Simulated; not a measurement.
The cell is COD entry 9008622, as deposited and not checked against the literature; nothing was relaxed. The listed cell was then made from it by scaling, straining or moving an atom.

An input for CsH: DFT, PBEsol, PAW with the program's default frozen-core files, scalar-relativistic. The PAW files were made with PBE; their cores are remade for this functional.

Command: `dft run input.yaml --threads 1 --pin off --max-ram 3072MiB --backend cpu --events-out ev --progress --plain --runs-dir out` The run took 1.7 s on 1 thread of Intel(R) Xeon(R) 6975P-C (Granite Rapids), on a shared host, peak memory 0.38 GiB.

```yaml
crystal:
  lattice:
    - [0.0, 3.1229205146, 3.1229205146]
    - [3.1229205146, 0.0, 3.1229205146]
    - [3.1229205146, 3.1229205146, 0.0]
  atoms:
    - { symbol: Cs, position: [0.0, 0.0, 0.0] }
    - { symbol: H, position: [0.5, 0.5, 0.5] }
kpoints:
  mp_grid: { grid: [8, 8, 8] }
scf:
  occupations: { method: fermi_dirac, width: 0.03 }
hamiltonian:
  xc: pbesol
  pseudopotentials: { kind: paw }
output:
  forces: true
  stress: true
  eigenvalues: true
  efg: { contact_densities: true }
```

The results part of the log:

```
SCF 1 converged in 6 iterations: F = -5601.799738 eV  dr2 = 4.19e-10
  greatest PAW one-centre occupation: 0.927 electrons in one spin orbital (limit 2), on the Cs atom at site 0 (counted from 0), in its partial waves of l = 0
SCF converged after 6 iterations
Free energy (F): -5601.799738 eV
Harris-Foulkes:  -5601.799738 eV  (|F-HF|=6.08e-10)
Internal energy: -5601.799738 eV  (E = F + TS)
E sigma→0 (E₀):  -5601.799738 eV
Fermi energy:    4.767594 eV
--- Per-component energies (eV) ---
  E_band       = -56.424990
  E_kinetic    = 155.402644
  E_local      = -252.233195  (includes V_loc(G=0)·N_el)
  E_nonlocal   = 32.438036
  E_hartree    = 84.020396
  E_xc         = -181.675581
  E_vxc        = -137.843436  (∫ρ·V_xc dr)
  E_paw        = -4983.901818  (= ΣΔE_a)
  E_vpaw       = -22.228962  (= ΣTr[D̂ρ^β])
  E_aug_tail   = -0.001053  (compensation charges beyond the density's cutoff)
  E_ewald      = -455.993327
  E_core_change = 0.144160  (= ΣΔE_core)
  E_smearing   = -0.000000  (= −TS)
  E_closure    = 0.000000  (closes the sum)
  Σ components = -5601.799738   (vs F -5601.799738, Δ=0.00e0)
--- Forces (eV/Å), atoms counted from 1 ---
  atom   1  Cs    -0.00000000     0.00000000     0.00000000
  atom   2  H      0.00000000    -0.00000000    -0.00000000
  max |Σ_I F_I| component: 1.52e-30 eV/Å
--- Stress (GPa, compression-positive) ---
        0.040935       0.000000      -0.000000
        0.000000       0.040935      -0.000000
       -0.000000      -0.000000       0.040935
  P = ⅓ Tr σ = 0.0409 GPa (0.409 kbar)
--- PAW observables at the nuclei: V_zz in 10²¹ V/m², potentials from the cell's mean, atoms counted from 1 ---
  atom   1  Cs V_zz =    -0.000000   η = 0.0000   by run symmetry: forbidden
            electrostatic potential = -9372.424461 V   contact ρ = 1897993.608125 e/Å³
  atom   2  H  V_zz =    -0.000000   η = 0.0000   by run symmetry: forbidden
            electrostatic potential = -41.993398 V   contact ρ = 2.472596 e/Å³
--- Band table (eV; the first three rows and the last of 29) ---
  k-point 0: bands = ["-17.7385", "-4.1067", "-4.1067", "-4.1067", "1.8240", "8.8629", "8.8629", "8.8629", "9.7675"]
  k-point 1: bands = ["-17.7241", "-4.2806", "-4.1234", "-4.1234", "2.0940", "8.3317", "8.9790", "8.9790", "9.5038"]
  k-point 2: bands = ["-17.6888", "-4.6575", "-4.1630", "-4.1630", "2.7286", "7.2152", "8.8874", "8.8874", "9.6135"]
  k-point 28: bands = ["-17.6056", "-4.7119", "-4.7119", "-4.4914", "2.8802", "7.8329", "7.8329", "8.8524", "12.3039"]
```
